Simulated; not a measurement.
Input of a run:

The input input.yaml:

```yaml
crystal:
  lattice:
    - [-1.9764, 1.9764, 6.4192]
    - [1.9764, -1.9764, 6.4192]
    - [1.9764, 1.9764, -6.4192]
  atoms:
    - { symbol: Ni, position: [0.00184, 0.008907, 0.006921], spin: 1.0 }
    - { symbol: K, position: [0.360728, 0.340423, 0.00924] }
    - { symbol: K, position: [0.663301, 0.655711, 0.006874] }
    - { symbol: O, position: [0.128093, 0.133539, -0.009263] }
    - { symbol: O, position: [0.874646, 0.873008, 0.008927] }
hamiltonian:
  xc: pbe
  pseudopotentials: { kind: paw }
magnetization:
  spin_polarized: true
kpoints:
  mp_grid: { grid: [9, 9, 9] }
scf:
  occupations: { method: fermi_dirac, width: 0.05 }
output:
  forces: true
  stress: true
  eigenvalues: true
  write_density: true
  write_potential: true
  elf: true
  volumetric_format: npy
```

Potentials or basis: built-in PAW.

The run is started by

```bash
$ dft run input.yaml --threads 2 --pin off --max-ram 5120MiB --backend cpu --events-out ev --progress --plain --runs-dir out
```

**Question.** What does it give for the absolute moment?

**Answer.** 2.24 μB per cell.

**Question.** Predict the band gap on the k mesh.

**Answer.** 0.86 eV, indirect (least direct gap 0.98 eV).

**Question.** What does it give for the net moment?

**Answer.** 2.00 μB per cell.

**Question.** Predict the site moments.

**Answer.** Ni +1.19; K +0.00; O +0.30 μB.

Forces in eV/Å, atoms in the order of the input:
```
Ni  -0.128  0.039  0.282
K    0.068 -0.078  0.093
K    0.008 -0.062 -0.051
O    0.052  0.074 -0.394
O    0.000  0.028  0.071
```

Caveat: odd divisions of the mesh miss points on the zone boundary, where band edges often lie, so the gap on the mesh can be too wide; a cell with one magnetic atom can't hold antiferromagnetic order, which such compounds often take. A k mesh can miss the band edges.

Time and hardware: the PBE single point behind this (5 atoms in its input) took 3.7 min of wall time on 2 threads of Intel Xeon at 2.7 GHz, with a peak memory of 1.6 GiB. The host was shared with other jobs. The program was a development build.
